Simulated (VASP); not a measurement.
# BN: X-ray absorption by the Bethe-Salpeter equation

BN, R3m (no. 160), 2 atoms in the cell. PBE, X-ray absorption, Bethe-Salpeter equation; PAW potentials N_GW, B_GW (PBE set).

Element with the hole: N; Shell: 1s.

## Input

INCAR.step1:
```
SYSTEM = BN
GGA = PE
PREC = Normal
ENCUT = 450
EDIFF = 1E-8
ISMEAR = 0
SIGMA = 0.01
LASPH = .TRUE.
LCHARG = .FALSE.
LWAVE = .TRUE.
ALGO = Normal
```

INCAR.step2, as INCAR.step1 but for:
```
- ALGO = Normal
+ ALGO = Exact
+ NELM = 1
+ NBANDS = 104
+ LOPTICS = .TRUE.
+ ISTART = 1
```

INCAR.step3:
```
SYSTEM = BN
GGA = PE
PREC = Normal
ENCUT = 450
EDIFF = 1E-8
ISMEAR = 0
SIGMA = 0.01
LASPH = .TRUE.
LCHARG = .FALSE.
LWAVE = .TRUE.
ALGO = EVGW0
NELMGW = 1
NBANDS = 104
ENCUTGW = 200
NOMEGA = 48
PRECFOCK = Fast
ISTART = 1
NBANDSGW = 24
KPAR = 4
```

INCAR.step4:
```
SYSTEM = BN
GGA = PE
PREC = Normal
ENCUT = 450
EDIFF = 1E-8
ISMEAR = 0
SIGMA = 0.01
LASPH = .TRUE.
LCHARG = .FALSE.
LWAVE = .FALSE.
ALGO = BSE
NBANDS = 104
ENCUTGW = 200
NBANDSO = 0
NBANDSV = 20
ICORELEVEL = 2
CLNT = 1
CLN = 1
CLL = 0
CH_AMPLIFICATION = 1000.0
PRECFOCK = Fast
ISTART = 1
ANTIRES = 0
CSHIFT = 0.3
IBSE = 2
```

KPOINTS:
```
Automatic mesh
0
Gamma
  6 6 6
  0 0 0
```

POSCAR:
```
BN
1.0
    1.2511217832      0.7223354983      3.3729344033
   -1.2511217832      0.7223354983      3.3729344033
    0.0000000000     -1.4446709966      3.3729344033
N B
1 1
Direct
    0.6672382000      0.6672382000      0.6672382000
    0.0003288000      0.0003288000      0.0003288000
```

Commands (each step's output is kept before the next begins):
```
cat potpaw_PBE.64/N_GW/POTCAR potpaw_PBE.64/B_GW/POTCAR > POTCAR
cp INCAR.step1 INCAR
mpirun -np 4 vasp_std > vasp.out
cp INCAR.step2 INCAR
mpirun -np 4 vasp_std > vasp.out
cp INCAR.step3 INCAR
mpirun -np 4 vasp_std > vasp.out
cp INCAR.step4 INCAR
mpirun -np 4 vasp_std > vasp.out
```

## Result

- Onset on the program's own scale (eV): 390.0
- Main peak above the onset (eV): 7.9

Peaks of the broadened spectrum:

| Above the onset (eV) | Height relative to the largest peak |
|---|---|
| 1.1 | 0.65 |
| 3.3 | 0.40 |
| 7.9 | 1.00 |
| 12.3 | 0.48 |
| 15.0 | 0.64 |
| 18.2 | 0.37 |

Spectrum, largest value 1:

| Energy from the onset (eV) | Intensity |
|---|---|
| -3 | 0.02 |
| -2 | 0.03 |
| -1 | 0.07 |
| 0 | 0.32 |
| 1 | 0.65 |
| 2 | 0.46 |
| 3 | 0.40 |
| 4 | 0.39 |
| 5 | 0.37 |
| 6 | 0.62 |
| 7 | 0.89 |
| 8 | 1.00 |
| 9 | 0.77 |
| 10 | 0.59 |
| 11 | 0.52 |
| 12 | 0.47 |
| 13 | 0.46 |
| 14 | 0.49 |
| 15 | 0.64 |
| 16 | 0.49 |
| 17 | 0.38 |
| 18 | 0.37 |
| 19 | 0.36 |
| 20 | 0.33 |

The onset is where the spectrum, broadened by 0.6 eV, first reaches half the height of its first peak; its absolute energy rests on the level of a frozen core, so only differences between like runs count.

VASP 6.6.1 took 337 s on 4 cores (Intel Xeon Platinum 8488C (Sapphire Rapids)), a shared host.
